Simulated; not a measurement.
The structure is an experimental refinement, used without relaxation.

LaZn5: DFT, PBE, PAW with the program's default frozen-core files, scalar-relativistic.

```yaml
crystal:
  lattice:
    - [5.4654020603, 0.0, 0.0]
    - [-2.7327010302, 4.7331770262, 0.0]
    - [0.0, 0.0, 4.2574]
  atoms:
    - { symbol: La, position: [0.0, 0.0, 0.0] }
    - { symbol: Zn, position: [0.3333333333, 0.6666666667, 0.0] }
    - { symbol: Zn, position: [0.6666666667, 0.3333333333, 0.0] }
    - { symbol: Zn, position: [0.5, 0.0, 0.5] }
    - { symbol: Zn, position: [0.5, 0.5, 0.5] }
    - { symbol: Zn, position: [0.0, 0.5, 0.5] }
kpoints:
  mp_grid: { grid: [7, 7, 8] }
  band_path:
    path:
      - [0.0, 0.0, 0.0]
      - [0.5, 0.0, 0.0]
      - [0.3333333333, 0.3333333333, 0.0]
      - [0.0, 0.0, 0.0]
      - [0.0, 0.0, 0.5]
      - [0.5, 0.0, 0.5]
      - [0.3333333333, 0.3333333333, 0.5]
      - [0.0, 0.0, 0.5]
      - [0.5, 0.0, 0.5]
    npoints: 8
scf:
  occupations: { method: fermi_dirac, width: 0.08 }
hamiltonian:
  xc: pbe
  pseudopotentials: { kind: paw }
output:
  forces: true
  stress: true
  eigenvalues: true
  efg: { contact_densities: true }
  populations: true
  bader: true
  dos: { projected: true, de: 0.2, e_range: [-14, 8] }
```

Output:

```
La: projections on atomic orbitals take those of the free atom [Kr 4d10] 4f0 5s2 5p6 5d1 6s2, of charge +0.00 (hamiltonian.pseudopotentials.projection_atoms); the dataset's partial waves leave at most 1.9e-5 of an orbital's norm unspanned inside its sphere
La: output.efg is read without spin–orbit coupling, which moves field gradients at and beside such atoms by some per cent and up to a factor of two; PAW files take it under magnetization.noncollinear and magnetization.spin_orbit
Engine: dft
Pseudopotentials: kind: paw
Pseudopotential: La, paw, valence charge 11, recommended cutoff 420 eV (normal)
Pseudopotential: Zn, paw, valence charge 12, recommended cutoff 420 eV (normal)
Functional definition: PBE
  parameter kappa = 0.804
  parameter beta = 0.06672455060314922
  exchange = pbe_x(kappa = kappa, mu = beta*pi^2/3)
  correlation = pbe_c(beta = beta)
Crystal: 6 atoms, lattice volume = 110.133 Å³
Basis set: ecut = 420 eV, 2145 PW (Γ), exchange–correlation on 80×80×60 points (8 copies of the dense FFT grid, shifted against one another)
Bands: 43, of which v1, the nominal top of the filled ones, is band 36 counted from 1 (35 counted from 0)
Symmetry: 24 space group operations
Space group: P6/mmm (ITA 191), of the structure as read, at distance tolerance 4.8e-5 Å
k-points: 40 of 392
Non-local potential: La, projectors of the file, l = 0: 3, l = 1: 2, l = 2: 2, l = 3: 3
Non-local potential: Zn, projectors of the file, l = 0: 2, l = 1: 2, l = 2: 3, l = 3: 1
PAW form: soft (Blöchl's): semilocal exchange-correlation on the pseudo side does not see the compensation charge
PAW one-centre angular grid: La, 590 points (default); XC on 64 Gauss nodes
PAW one-centre angular grid: Zn, 590 points (default); XC on 64 Gauss nodes
Initial density: superposition of atomic densities (neutral atoms: chi_scale 0, normalization atom), corrected by the library's trained network
Initial wavefunctions: pseudopotential atomic-orbital guess
Functional: x = pbe(κ = 0.804, μ = 0.2195149727645171), c = pbe(β = 0.06672455060314922)
SCF iter   1: F=—  HF=-22847.143821 eV  |F-HF|=—  |Δ(HF+E_count)|=         —  Δρ=1.85e-3  dr2=1.06e-2  ethr=1.77e-3  ⟨swp⟩=6.0  Hψ=7237  notcnv=0
preconditioner: auto → Kerker (q_TF=auto, 2.536 Å⁻¹)  [metal: Δε(μ)=0.067 eV  Ē_g=8.995 eV  σ=0.080 eV  W_gap=0.21  n_scr=26 (ndim 8)  ℏωp=29.4 eV  f_vac=0.000  D(μ)=2.30/eV (n_scr^D=8)]
SCF iter   2: F=—  HF=-22847.141344 eV  |F-HF|=—  |Δ(HF+E_count)|=   2.48e-3  Δρ=1.19e-3  dr2=4.52e-3  ethr=1.50e-5  ⟨swp⟩=2.1  Hψ=2925  notcnv=0
SCF iter   3: F=—  HF=-22847.140955 eV  |F-HF|=—  |Δ(HF+E_count)|=   3.90e-4  Δρ=1.30e-3  dr2=1.66e-3  ethr=6.36e-6  ⟨swp⟩=2.0  Hψ=3007  notcnv=0
SCF iter   4: F=—  HF=-22847.140173 eV  |F-HF|=—  |Δ(HF+E_count)|=   7.82e-4  Δρ=1.99e-4  dr2=3.27e-5  ethr=2.34e-6  ⟨swp⟩=2.0  Hψ=2996  notcnv=0
SCF iter   5: F=—  HF=-22847.140196 eV  |F-HF|=—  |Δ(HF+E_count)|=   2.29e-5  Δρ=8.81e-5  dr2=1.45e-5  ethr=4.60e-8  ⟨swp⟩=2.0  Hψ=3180  notcnv=0
SCF iter   6: F=—  HF=-22847.140194 eV  |F-HF|=—  |Δ(HF+E_count)|=   1.52e-6  Δρ=3.87e-5  dr2=1.99e-6  ethr=2.04e-8  ⟨swp⟩=2.2  Hψ=2990  notcnv=0
SCF iter   7: F=—  HF=-22847.140195 eV  |F-HF|=—  |Δ(HF+E_count)|=   4.65e-7  Δρ=4.31e-5  dr2=1.40e-6  ethr=2.80e-9  ⟨swp⟩=2.0  Hψ=2994  notcnv=0
SCF iter   8: F=—  HF=-22847.140194 eV  |F-HF|=—  |Δ(HF+E_count)|=   5.99e-7  Δρ=9.81e-6  dr2=1.79e-7  ethr=1.97e-9  ⟨swp⟩=2.0  Hψ=2896  notcnv=0
SCF iter   9: F=-22847.140194 eV  HF=-22847.140194 eV  |F-HF|=2.38e-9  |Δ(HF+E_count)|=   1.38e-8  Δρ=2.80e-6  dr2=6.60e-9  ethr=1.41e-10  ⟨swp⟩=5.1  Hψ=6586  notcnv=0
the search or the solves at the SCF's close seem to have found levels that the self-consistency loop had missed (the run counts 1). By its estimate they hold under 1e-12 electrons; where the run keeps them, the occupations were computed again with them
SCF 1 converged in 9 iterations: F = -22847.140194 eV  dr2 = 6.60e-9
  greatest PAW one-centre occupation: 0.981 electrons in one spin orbital (limit 2), on the Zn atom at site 3 (counted from 0), in its partial waves of l = 2
NSCF: frozen V_eff on 65 k-points
SCF converged after 9 iterations
Free energy (F): -22847.140194 eV
Harris-Foulkes:  -22847.140194 eV  (|F-HF|=2.38e-9)
Internal energy: -22847.089887 eV  (E = F + TS)
E sigma→0 (E₀):  -22847.115041 eV
Entropy (-TS):   -0.050307 eV (-8.384 meV/atom)
Fermi energy:    11.180145 eV
--- Per-component energies (eV) ---
  E_band       = 221.600690
  E_kinetic    = 847.855826
  E_local      = -8827.644670  (includes V_loc(G=0)·N_el)
  E_nonlocal   = 3142.812082
  E_hartree    = 3742.663611
  E_xc         = -829.559830
  E_vxc        = -412.762347  (∫ρ·V_xc dr)
  E_paw        = -14535.497512  (= ΣΔE_a)
  E_vpaw       = -2013.983466  (= ΣTr[D̂ρ^β])
  E_aug_tail   = -0.001875  (compensation charges beyond the density's cutoff)
  E_ewald      = -6387.717519
  E_smearing   = -0.050307  (= −TS)
  E_closure    = 0.000000  (closes the sum)
  Σ components = -22847.140194   (vs F -22847.140194, Δ=0.00e0)
--- Forces (eV/Å), atoms counted from 1 ---
  atom   1  La     0.00000000     0.00000000     0.00000000
  atom   2  Zn    -0.00000000     0.00000000     0.00000000
  atom   3  Zn     0.00000000    -0.00000000     0.00000000
  atom   4  Zn     0.00000000    -0.00000000     0.00000000
  atom   5  Zn    -0.00000000     0.00000000     0.00000000
  atom   6  Zn     0.00000000     0.00000000     0.00000000
  max |Σ_I F_I| component: 4.63e-18 eV/Å
--- Stress (GPa, compression-positive) ---
        0.234523      -0.000000       0.000000
       -0.000000       0.234523       0.000000
        0.000000       0.000000       0.561745
  P = ⅓ Tr σ = 0.3436 GPa (3.436 kbar)
--- PAW observables at the nuclei: V_zz in 10²¹ V/m², potentials from the cell's mean, atoms counted from 1 ---
  atom   1  La V_zz =    -1.412159   η = 0.0000   by run symmetry: allowed
            electrostatic potential = -9876.198122 V   contact ρ = 2247073.156619 e/Å³
  atom   2  Zn V_zz =    -3.196751   η = 0.0000   by run symmetry: allowed
            electrostatic potential = -3946.750244 V   contact ρ = 166622.342995 e/Å³
  atom   3  Zn V_zz =    -3.196751   η = 0.0000   by run symmetry: allowed
            electrostatic potential = -3946.750244 V   contact ρ = 166622.342995 e/Å³
  atom   4  Zn V_zz =    +1.240014   η = 0.1358   by run symmetry: allowed
            electrostatic potential = -3946.906770 V   contact ρ = 166618.122637 e/Å³
  atom   5  Zn V_zz =    +1.240014   η = 0.1358   by run symmetry: allowed
            electrostatic potential = -3946.906770 V   contact ρ = 166618.122638 e/Å³
  atom   6  Zn V_zz =    +1.240014   η = 0.1358   by run symmetry: allowed
            electrostatic potential = -3946.906770 V   contact ρ = 166618.122638 e/Å³
--- Band table (eV; the first three rows and the last of 40) ---
  k-point 0: bands = ["-21.5156", "-5.3442", "-5.3442", "-5.0567", "1.8539", "3.1802", "3.3536", "3.3536", "3.4674", "3.4674", "3.5135", "3.6419", "3.6419", "3.6826", "3.7017", "3.7017", "3.8217", "3.8832", "3.8832", "4.0559", "4.0902", "4.0902", "4.2147", "4.2469", "4.2469", "4.2669", "4.2669", "4.5432", "4.5432", "4.5726", "7.5287", "8.3187", "8.3187", "10.1507", "10.3128", "11.2831", "11.2831", "13.0599", "13.0599", "13.1106", "13.1850", "13.1850", "13.2187"]
  k-point 1: bands = ["-21.5136", "-5.3402", "-5.3402", "-5.0984", "1.9864", "3.2233", "3.3421", "3.3884", "3.3884", "3.4805", "3.4805", "3.5128", "3.5128", "3.8068", "3.8068", "3.8384", "3.8516", "3.8516", "3.8684", "4.0303", "4.1248", "4.1248", "4.2131", "4.2633", "4.2633", "4.2859", "4.2859", "4.4958", "4.4958", "4.5726", "7.6480", "8.3999", "8.3999", "8.7356", "11.0517", "11.0517", "11.4214", "12.9687", "12.9687", "13.1110", "13.1153", "13.1815", "13.1815"]
  k-point 2: bands = ["-21.5086", "-5.3306", "-5.3306", "-5.1968", "2.3492", "3.1562", "3.3614", "3.3642", "3.3642", "3.4888", "3.4888", "3.5465", "3.5465", "3.7990", "3.7990", "3.8465", "3.8465", "3.8618", "3.9823", "4.0866", "4.1713", "4.1713", "4.2091", "4.2689", "4.2689", "4.3792", "4.3792", "4.3823", "4.3823", "4.5726", "7.1850", "8.0049", "8.6403", "8.6403", "10.6107", "10.6107", "12.3943", "12.4526", "12.5247", "12.5247", "13.1266", "13.1902", "13.1902"]
  k-point 39: bands = ["-21.5000", "-5.3587", "-5.3418", "-5.3106", "3.2446", "3.3379", "3.3823", "3.3914", "3.4057", "3.4934", "3.5710", "3.6082", "3.6259", "3.6599", "3.8002", "3.9165", "3.9192", "3.9819", "4.0293", "4.0919", "4.1026", "4.1346", "4.1573", "4.1782", "4.2014", "4.2552", "4.2666", "4.3963", "4.4054", "5.4089", "6.0230", "6.6191", "7.1802", "9.3594", "9.4370", "11.6265", "12.5551", "12.6125", "12.9376", "13.0333", "13.0550", "13.1604", "13.2721"]
--- Löwdin populations: 6 sites ---
  site symbol       q [e]
     0     La     12.3815
     1     Zn     11.2386
     2     Zn     11.2386
     3     Zn     11.2698
     4     Zn     11.2698
     5     Zn     11.2698
  spilling = 0.032843 (of n_electrons = 71.000000)
--- Bader charges: 6 sites ---
  site symbol  charge [e]  shift [e]
     0     La      1.2864     0.0000
     1     Zn     -0.2250     0.0002
     2     Zn     -0.2250     0.0002
     3     Zn     -0.2788     0.0001
     4     Zn     -0.2788     0.0001
     5     Zn     -0.2788     0.0001
  estimated error of the sums over rays = 8.8e-4 e
```

populations.tsv:

```
# site	symbol	l	j	q
# orbitals = lowdin
# n_electrons = 71.000000
# spilling = 0.032843
# projection_atom_La: [Kr 4d10] 4f0 5s2 5p6 5d1 6s2
0	La	0_5S	-	1.984474
0	La	0_6S	-	0.998167
0	La	1_5P	-	5.990366
0	La	2_5D	-	3.202141
0	La	3_4F	-	0.206334
1	Zn	0_4S	-	1.281156
1	Zn	2_3D	-	9.957469
2	Zn	0_4S	-	1.281156
2	Zn	2_3D	-	9.957469
3	Zn	0_4S	-	1.306709
3	Zn	2_3D	-	9.963089
4	Zn	0_4S	-	1.306709
4	Zn	2_3D	-	9.963089
5	Zn	0_4S	-	1.306709
5	Zn	2_3D	-	9.963089
```

bader_charges.tsv:

```
# site	symbol	x_ang	y_ang	z_ang	partial_charge_e	electrons	volume_ang3	relative_density_drop	shared_charge_e	partial_wave_shift_e
# quadrature_error_electrons = 8.8e-4
0	La	0.0000	0.0000	0.0000	1.28644	55.71356	23.89	-	1.28644	0.00000
1	Zn	0.0000	3.1555	0.0000	-0.22502	30.22502	16.50	-	-0.22502	0.00017
2	Zn	2.7327	1.5777	0.0000	-0.22501	30.22501	16.50	-	-0.22501	0.00017
3	Zn	2.7327	0.0000	2.1287	-0.27880	30.27880	17.75	-	-0.27880	0.00011
4	Zn	1.3664	2.3666	2.1287	-0.27881	30.27881	17.75	-	-0.27881	0.00011
5	Zn	-1.3664	2.3666	2.1287	-0.27880	30.27880	17.75	-	-0.27880	0.00011
```

Cost: the run behind this (6 atoms in its input) took 33 s (wall time) on 2 threads (processor not recorded). The program was a development build.
